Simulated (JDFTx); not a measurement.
TiRh: equation of state with PBE

The system is TiRh.

```xyz
2
Lattice="3.1152 0.0000 0.0000 0.0000 3.1152 0.0000 0.0000 0.0000 3.1152" Properties=species:S:1:pos:R:3 pbc="T T T"
Rh    0.0000    0.0000    0.0000
Ti    1.5576    1.5576    1.5576
```

The cell comes from a database or a generator and needn't be the stable form of this composition.

- Program: JDFTx 1.7.0 (patched build)
- Task: equation of state
- Functional: PBE
- Potentials or basis: PseudoDojo-SR-PBE-0.5-standard
- Cutoff: 1197 eV
- Density cutoff: 9578 eV
- k mesh: 9 × 9 × 9
- Occupations: fermi-dirac, width 0.05 eV
- Spin: no spin polarisation
- Density cutoff over wavefunction cutoff: 8
- Max SCF steps: 100
- SCF threshold on the energy: 1e-09 Ha
- Solver of the electrons: scf

* Equilibrium volume: 15.06 Å³/atom
* Bulk modulus: 187 GPa
* Pressure derivative of the bulk modulus: 4.4

Energy against volume, from the lowest point:
```
volume (Å³/atom)  energy (meV/atom)
          14.209              31.33
          14.511              12.51
          14.813               2.36
          15.116               0.00
          15.418               4.60
          15.720              15.46
          16.023              31.90
```
